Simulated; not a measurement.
# CaGeO3: further runs on the relaxed cell

One table from this session's results is given with a row withheld; the runs are named, their logs left out.

Program: an electronic-structure code. Level of theory: DFT PBE, scalar-relativistic, plane waves, PAW. These are calculated values, not measurements.

2 further runs of the same task are left out: 2 set aside as unsound or not needed.

### The system as given

It takes space group Pnma (No. 62, orthorhombic). Conventional cell: a = 5.371 Å, b = 7.546 Å, c = 5.325 Å, α = 90.00°, β = 90.00°, γ = 90.00°. Ca (site symmetry m) has 8 O at 2.33 to 2.64 Å as nearest neighbours. Ge (site symmetry -1) is surrounded by 6 O at 1.93 to 1.94 Å. Around O (site symmetry m) lie 2 Ge at 1.93 Å and 2 Ca at 2.33 to 2.42 Å. O (site symmetry 1) is surrounded by 2 Ge at 1.93 to 1.94 Å and 3 Ca at 2.35 to 2.64 Å.

As a file:

```
CELL_PARAMETERS angstrom
5.37135 0.00000 0.00000
0.00000 7.54611 0.00000
0.00000 0.00000 5.32503
ATOMIC_POSITIONS crystal
Ca 0.04077 0.25000 0.99146
Ca 0.95923 0.75000 0.00854
Ca 0.45923 0.75000 0.49146
Ca 0.54077 0.25000 0.50854
Ge 0.50000 0.00000 0.00000
Ge 0.50000 0.50000 0.00000
Ge 0.00000 0.00000 0.50000
Ge 0.00000 0.50000 0.50000
O 0.48370 0.25000 0.07447
O 0.51630 0.75000 0.92553
O 0.01630 0.75000 0.57447
O 0.98370 0.25000 0.42553
O 0.28840 0.03878 0.70995
O 0.71160 0.53878 0.29005
O 0.21160 0.96122 0.20995
O 0.78840 0.46122 0.79005
O 0.71160 0.96122 0.29005
O 0.28840 0.46122 0.70995
O 0.78840 0.03878 0.79005
O 0.21160 0.53878 0.20995
```

This cell was relaxed beforehand with the same method: volume 10.79 Å³/atom, gap on the mesh 2.05 eV.

Set-up of the first run:

File input.yaml:

```yaml
crystal:
  lattice:
    - [5.3713466348, 0.0, 0.0]
    - [0.0, 7.5461061389, 0.0]
    - [0.0, 0.0, 5.3250334876]
  atoms:
    - { symbol: Ca, position: [0.0407661618, 0.25, 0.9914550518] }
    - { symbol: Ca, position: [0.9592338382, 0.75, 0.0085449482] }
    - { symbol: Ca, position: [0.4592338382, 0.75, 0.4914550518] }
    - { symbol: Ca, position: [0.5407661618, 0.25, 0.5085449482] }
    - { symbol: Ge, position: [0.5, 0.0, 0.0] }
    - { symbol: Ge, position: [0.5, 0.5, 0.0] }
    - { symbol: Ge, position: [0.0, 0.0, 0.5] }
    - { symbol: Ge, position: [0.0, 0.5, 0.5] }
    - { symbol: O, position: [0.4836956311, 0.25, 0.0744734592] }
    - { symbol: O, position: [0.5163043689, 0.75, 0.9255265408] }
    - { symbol: O, position: [0.0163043689, 0.75, 0.5744734592] }
    - { symbol: O, position: [0.9836956311, 0.25, 0.4255265408] }
    - { symbol: O, position: [0.2883955708, 0.038783318, 0.7099460258] }
    - { symbol: O, position: [0.7116044292, 0.538783318, 0.2900539742] }
    - { symbol: O, position: [0.2116044292, 0.961216682, 0.2099460258] }
    - { symbol: O, position: [0.7883955708, 0.461216682, 0.7900539742] }
    - { symbol: O, position: [0.7116044292, 0.961216682, 0.2900539742] }
    - { symbol: O, position: [0.2883955708, 0.461216682, 0.7099460258] }
    - { symbol: O, position: [0.7883955708, 0.038783318, 0.7900539742] }
    - { symbol: O, position: [0.2116044292, 0.538783318, 0.2099460258] }
basis:
  ecutwfc: 420
kpoints:
  mp_grid: { grid: [6, 4, 6] }
hamiltonian:
  xc: pbesol
scf:
  occupations: { method: gaussian, width: 0.02 }
output:
  forces: true
  stress: true
  eigenvalues: true
relax:
  adjacent_minimum: "off"
  f_tol: 0.005
  max_steps: 50
  cell: { stress_tol: 0.05 }
```

On the command line:

```bash
$ dft run input.yaml --threads 8 --pin off --max-ram 22528MiB --backend cpu --events-out ev --progress --plain --runs-dir out
```

Among the steps run: Relaxing with PBEsol; Relaxing with PBE+D3(BJ); The cell under LDA; The cell under r2SCAN.

One table of the session follows, with a row left open; its other results are not shown here.

It belongs to the step «Relaxed cells side by side». 

```
functional  a (Å)  b (Å)  c (Å)  volume (Å³/atom)  gap on the mesh (eV)
       PBE  5.371  7.546  5.325             10.79                  2.05
    PBEsol  5.305  7.454  5.260             10.40                  2.34
PBE+D3(BJ)  5.332  7.493  5.287             10.56                  2.24
       LDA  5.249  7.372  5.201             10.06                  2.63
    r2SCAN      ?      ?      ?                 ?                     ?
```

Q: Estimate the row for r2SCAN from the others.

The run gave: a (Å): 5.286; b (Å): 7.447; c (Å): 5.260; volume (Å³/atom): 10.35; gap on the mesh (eV): 2.88. In the column «a (Å)» it lies between LDA (5.249) and PBEsol (5.305).

Wall-clock times with 20 atoms in the input, where recorded: PBE cell relaxation, 43 s; PBE+D3(BJ) cell relaxation, 1.8 min; PBEsol cell relaxation, 1.8 min; LDA cell relaxation, 2 min; r2SCAN cell relaxation, 2.4 min. They ran on 8 threads of Arm Neoverse V1. Each time covers all that its run computed. The hosts were shared, so the times are rough. The program was a development build.
